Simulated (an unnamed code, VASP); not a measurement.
CuO in VASP and in the unnamed code

The input INCAR:

```
SYSTEM = CuO
PREC = Accurate ; ENCUT = 520
EDIFF = 1E-6 ; ISMEAR = -1
SIGMA = 0.05 ; LREAL = .False.
LASPH = .True. ; NELM = 80
ALGO = Normal ; ISIF = 2
LWAVE = .False. ; LCHARG = .False.
GGA = PS ; NBANDS = 25
```

File KPOINTS:

```
Automatic mesh
0
Gamma
  9 9 5
  0 0 0
```

Contents of POSCAR:

```
CuO
1.0
    2.8601748718      0.0000000000      0.0000000000
    0.0388105168      2.8599548740      0.0000000000
    0.0173779641      0.0171291597      5.1415976211
Cu O
2 2
Direct
    0.0000000000      0.5000000000      0.0000000000
    0.5000000000      0.0000000000      0.5000000000
    0.9984239700      0.0016717800      0.7498871000
    0.0015760300      0.9983282200      0.2501129000
```

Contents of input.yaml:

```yaml
crystal:
  lattice:
    - [2.8601748718, 0.0, 0.0]
    - [0.0388105168, 2.859954874, 0.0]
    - [0.0173779641, 0.0171291597, 5.1415976211]
  atoms:
    - { symbol: Cu, position: [0.0, 0.5, 0.0] }
    - { symbol: Cu, position: [0.5, 0.0, 0.5] }
    - { symbol: O, position: [0.99842397, 0.00167178, 0.7498871] }
    - { symbol: O, position: [0.00157603, 0.99832822, 0.2501129] }
hamiltonian:
  xc: pbesol
  pseudopotentials: { kind: paw }
kpoints:
  mp_grid: { grid: [9, 9, 5] }
scf:
  occupations: { method: fermi_dirac, width: 0.05 }
output:
  forces: true
  stress: true
  eigenvalues: true
```

The cell comes from a database or a generator and needn't be the stable form of this composition.

Alike in both runs: task single point; functional PBEsol; k mesh 9 × 9 × 5; occupations fermi-dirac, width 0.05 eV; no spin polarisation.

```csv
,VASP,unnamed code
version,VASP 6.6.1,unnamed code
potentials or method,"VASP PAW PBE potentials, release 64 (Cu, O)",unnamed-code PAW
plane-wave cutoff (eV),520,420
valence electrons in the cell,34,50
```

```tsv
	VASP	unnamed code	unnamed code less VASP
gap on the k mesh at the Fermi level (eV)	none	none	-
pressure (GPa)	2.3	1.5	-0.78
largest component of the traceless stress (GPa)	1.38	1.71	+0.337
rms of the force components (eV/Å)	0.005	0.005	-0.0003
```

Atom by atom the forces differ by 0.001 eV/Å (rms over components). A gap of «none» marks a metal or a gap that the smearing closes. The two sets of potentials don't hold the same shells in valence.

Caveats: the run has no spin polarisation; semilocal functionals often make such compounds metallic where correlation or magnetic order opens a gap, which also shifts bond lengths; the PAW data sets were made with another functional, which shifts forces and pressure a little (VASP); the pressure holds a Pulay correction of +0.7 GPa for the finite cutoff (unnamed code); the PAW data sets come from PBE, with cores solved anew for the run's functional, which leaves a small shift of forces and pressure (unnamed code).

How long it took:

|  | VASP | unnamed code |
| --- | --- | --- |
| wall time | not given | 7.1 s |
| run on | 1 core | 1 thread |
| processor | Intel Xeon 6975P-C (Granite Rapids) | Intel Xeon at 2.3 GHz |
| launch command | `mpirun -np 1 vasp_std > vasp.out` | `dft run input.yaml --threads 1 --pin off --max-ram 3584MiB --backend cpu --events-out ev --progress --plain --runs-dir out` |

Each run was timed once on a host shared with other jobs, which can slow it. A run may also have computed things that aren't shown. The unnamed code was a development build.
